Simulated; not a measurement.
(110) slab cut from the bulk of RbAu, 15 Å of vacuum:

```xyz
8
Lattice="4.1952 0.0000 0.0000 0.0000 5.9330 0.0000 0.0000 0.0000 23.8994" Properties=species:S:1:pos:R:3 pbc="T T T"
Rb    2.0976    0.0000    7.5000
Au    0.0000    2.9665    7.5000
Rb    2.0976    2.9665   10.4665
Au    0.0000    0.0000   10.4665
Rb    2.0976    0.0000   13.4330
Au    0.0000    2.9665   13.4330
Rb    2.0976    2.9665   16.3994
Au    0.0000    0.0000   16.3994
```

These are results of DFT PBE, scalar-relativistic, plane waves, PAW, not measurements. Plane waves to 420 eV, a k mesh through Γ of 8×6×1 on the computed 8-atom cell and Gaussian smearing (0.05 eV); no spin polarisation. A dipole correction removes the field between periodic images along c.

This base run converges in 7 iterations with a largest force of 0.047 eV/Å.

Settings are then changed, some of them on purpose to poor values; changes count from the base run, and γ keeps the base's bulk energy.

Task: What happens with occupations fermi-dirac 0.025 eV?

Result: It converges in 7 iterations; ΔE at zero smearing (meV/atom) 0.0, Δγ (J/m²) 0.000, largest force (eV/Å) 0.047.

Task: What happens with the slab 1 repeat of the bulk cell thicker?

Result: It converges in 7 iterations; ΔE at zero smearing (meV/atom) -11.8, Δγ (J/m²) 0.000, largest force (eV/Å) 0.046.

Task: What happens with field of 0.6 V/Å along c?

Result: It converges in 10 iterations; ΔE at zero smearing (meV/atom) -31.0, largest force (eV/Å) 0.217.

Task: What happens with k mesh 1×1×1?

Result: It converges in 9 iterations; ΔE at zero smearing (meV/atom) -658.0, Δγ (J/m²) -1.694, largest force (eV/Å) 0.150.

Task: What happens with no preconditioner, β = 0.7?

Result: It converges in 9 iterations; ΔE at zero smearing (meV/atom) 0.0, Δγ (J/m²) 0.000, largest force (eV/Å) 0.047.

Settings at which electrons spill into the vacuum are left out.

Spin-orbit coupling is left out, which matters for the bands of heavy elements.

Run times: 9 timed runs behind this (inputs of 2 to 10 atoms; 1 unconverged or failed) lasted 2.1 to 61 s of wall time each (median 37 s), on 2 threads of Arm Neoverse V2. Of these: PBE cell relaxation (2 atoms), 8.2 s; PBE single point (7 runs, 8 to 10 atoms), 2.1 to 61 s each. Launch command: `dft run input.yaml --threads 2 --pin off --max-ram 5632MiB --backend cpu --events-out ev --progress --plain --runs-dir out`. This isn't a like-for-like benchmark. The hosts were shared, and the program was a development build.
